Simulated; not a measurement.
Crystal: CoCN.

```
Co N C
1.0
     1.40199    0.80944    3.60704
    -1.40199    0.80944    3.60704
     0.00000   -1.61888    3.60704
Co N C
1 1 1
Direct
  0.00185 0.00480 0.00211
  0.54024 0.56700 0.57018
  0.42148 0.44127 0.45976
```

The cell comes from a database or a generator and needn't be the stable form of this composition.

The cell isn't the ideal one: atoms moved at random, drawn with an rms of 0.05 Å.

A run of the program on this cell left the log below. Logs are shortened: lines on timing, memory, paths and dates and some standing lists are left out, and cuts for length are marked.

```text
Warning: RAYON_NUM_THREADS=2 ignored (pool sized by the plan → 2); use --threads N
Engine: dft, aarch64-unknown-linux-gnu
Pseudopotentials: kind: paw
Pseudopotential: Co, paw, valence charge 17, recommended cutoff 420 eV (normal), Co.paw
Pseudopotential: N, paw, valence charge 5, recommended cutoff 420 eV (normal), N.paw
Pseudopotential: C, paw, valence charge 4, recommended cutoff 420 eV (normal), C.paw
Functional definition: PBEsol
  exchange = pbesol_x
  correlation = pbesol_c
Crystal: 3 atoms, lattice volume = 24.560 Å³
Basis set: ecut = 420 eV, 499 PW (Γ), exchange–correlation on 54×54×54 points (8 copies of the dense FFT grid, shifted against one another)
Bands: 18, of which v1, the nominal top of the filled ones, is band 13 counted from 1 (12 counted from 0)
Symmetry: 1 space group operations
Space group: P1 (ITA 1), of the structure as read, at distance tolerance 2.9e-5 Å
Magnetic group: BNS 1.1 (UNI 1), of the structure as read, at distance tolerance 2.9e-5 Å
k-points: 666 of 1331 (time reversal used)
Non-local potential: Co, projectors of the file, l = 0: 3, l = 1: 2, l = 2: 3, l = 3: 1
Non-local potential: N, projectors of the file, l = 0: 2, l = 1: 2, l = 2: 1
Non-local potential: C, projectors of the file, l = 0: 2, l = 1: 2, l = 2: 1
PAW form: soft (Blöchl's): semilocal exchange-correlation on the pseudo side does not see the compensation charge
PAW frozen core: Co, regenerated for the run's functional, and the local potential with it (the file was generated under x = pbe(κ = 0.804, μ = 0.2195149727645171), c = pbe(β = 0.06672455060314922))
PAW frozen core: N, regenerated for the run's functional, and the local potential with it (the file was generated under x = pbe(κ = 0.804, μ = 0.2195149727645171), c = pbe(β = 0.06672455060314922))
PAW frozen core: C, regenerated for the run's functional, and the local potential with it (the file was generated under x = pbe(κ = 0.804, μ = 0.2195149727645171), c = pbe(β = 0.06672455060314922))
PAW one-centre angular grid: Co, 590 points (default); XC on 64 Gauss nodes
PAW one-centre angular grid: N, 110 points (default); XC on 64 Gauss nodes
PAW one-centre angular grid: C, 110 points (default); XC on 64 Gauss nodes
Initial density: superposition of atomic densities (chi_scale 0.1, normalization cell, long waves kept (reshape's long-wave potential 0.02 eV rms))
Starting moments: Σ|m| = 2 μB on 1 of 3 sites
Initial wavefunctions: pseudopotential atomic-orbital guess
Functional: x = pbesol(κ = 0.804, μ = 0.12345679012345678), c = pbesol(β = 0.046)
[... 19 lines left out ...]
SCF converged after 14 iterations
Magnetization: 0.0000 μB (13.0000 up, 13.0000 down)
Absolute magnetization: 0.0000 μB (∫|ρ↑−ρ↓|, with the PAW one-centre terms)
Spin contamination: 0.0000 ħ² per cell (⟨S²⟩ above its minimum at these occupations)
Per-site moments (μB) at R_I (Å): [(2.2216781014532246e-7, 0.7987251470609702), (1.2260437978622517e-6, 0.5281267873854243), (-6.659534931379299e-7, 0.5281267873854243)]
Free energy (F): -5717.357839 eV
Harris-Foulkes:  -5717.357839 eV  (|F-HF|=5.94e-10)
Internal energy: -5717.349597 eV  (E = F + TS)
E sigma→0 (E₀):  -5717.353718 eV
Entropy (-TS):   -0.008241 eV (-2.747 meV/atom)
Fermi energy:    13.545449 eV
--- Per-component energies (eV) ---
  E_band       = -292.277046
  E_kinetic    = 670.709513
  E_local      = -3708.112846  (includes V_loc(G=0)·N_el)
  E_nonlocal   = 529.081907
  E_hartree    = 1531.824410
  E_xc         = -263.396300
  E_vxc        = -337.818272  (∫ρ·V_xc dr)
  E_paw        = -1698.663227  (= ΣΔE_a)
  E_vpaw       = -509.787975  (= ΣTr[D̂ρ^β])
  E_aug_tail   = 0.000196  (compensation charges beyond the density's cutoff)
  E_ewald      = -2779.030869
  E_core_change = 0.237619  (= ΣΔE_core)
  E_smearing   = -0.008241  (= −TS)
  E_closure    = 0.000000  (closes the sum)
  Σ components = -5717.357839   (vs F -5717.357839, Δ=0.00e0)
--- Forces (eV/Å), atoms counted from 1 ---
  atom   1  Co    -0.21503263    -0.30215695    -0.90551794
  atom   2  N      0.16854874     0.06502033    -0.12403893
  atom   3  C      0.04648505     0.23713854     1.02955961
  max |Σ_I F_I| component: 2.74e-6 eV/Å
--- Stress (GPa, compression-positive) ---
      -10.227311      -0.406782       0.138385
       -0.406782      -8.843950       0.413587
        0.138385       0.413587     -14.503232
  P = ⅓ Tr σ = -11.1915 GPa (-111.915 kbar)
--- Band table (eV; the first three rows and the last of 1332) ---
  k-point 0 ↑: bands = ["-81.3858", "-44.8460", "-44.8303", "-44.7043", "-5.7763", "4.3189", "5.0290", "10.1964", "10.2495", "11.2198", "11.2437", "12.1155", "12.1352", "12.2144", "19.9580", "20.0206", "23.6870", "24.2413"]
  k-point 1 ↑: bands = ["-81.3852", "-44.8490", "-44.8350", "-44.7035", "-5.6660", "4.2641", "5.1566", "10.0631", "10.1676", "10.6089", "11.1118", "12.1163", "12.5082", "12.6420", "19.5619", "19.6903", "23.9078", "24.8385"]
  k-point 2 ↑: bands = ["-81.3834", "-44.8605", "-44.8441", "-44.7013", "-5.3550", "4.1574", "5.4461", "9.0884", "9.6516", "10.5740", "11.2596", "12.1634", "13.0294", "13.1473", "18.5395", "18.9735", "24.4909", "25.8676"]
  k-point 665 ↓: bands = ["-81.3780", "-44.9222", "-44.8489", "-44.6939", "-4.1191", "3.7760", "5.3746", "7.3332", "8.5206", "11.1189", "12.7361", "12.8958", "13.5477", "14.0045", "15.6333", "16.5101", "23.2933", "25.1754"]
```

Task: Write the input and the command behind it.

Result: Single point with PBEsol, collinear spin, ferromagnetic start. The files as run (others can give the same):

input.yaml
```yaml
crystal:
  lattice:
    - [1.40198823, 0.809438282, 3.6070378002]
    - [-1.40198823, 0.809438282, 3.6070378002]
    - [0.0, -1.618876564, 3.6070378002]
  atoms:
    - { symbol: Co, position: [0.001852, 0.004797, 0.002109], spin: 2.0 }
    - { symbol: "N", position: [0.540238, 0.566997, 0.570176] }
    - { symbol: C, position: [0.421481, 0.441271, 0.459762] }
hamiltonian:
  xc: pbesol
  pseudopotentials: { kind: paw }
magnetization:
  spin_polarized: true
kpoints:
  mp_grid: { grid: [11, 11, 11] }
scf:
  occupations: { method: fermi_dirac, width: 0.05 }
output:
  forces: true
  stress: true
  eigenvalues: true
```

Potentials or basis: built-in PAW.
Run with:
```bash
$ dft run input.yaml --threads 2 --pin off --max-ram 5632MiB --backend cpu --events-out ev --progress --plain --runs-dir out
```

Caveat: the starting moments collapsed, and a magnetic state may lie lower; the pressure holds a Pulay correction of +0.7 GPa for the finite cutoff; the PAW data sets come from PBE, with cores solved anew for the run's functional, which leaves a small shift of forces and pressure; the starting moments weren't kept.
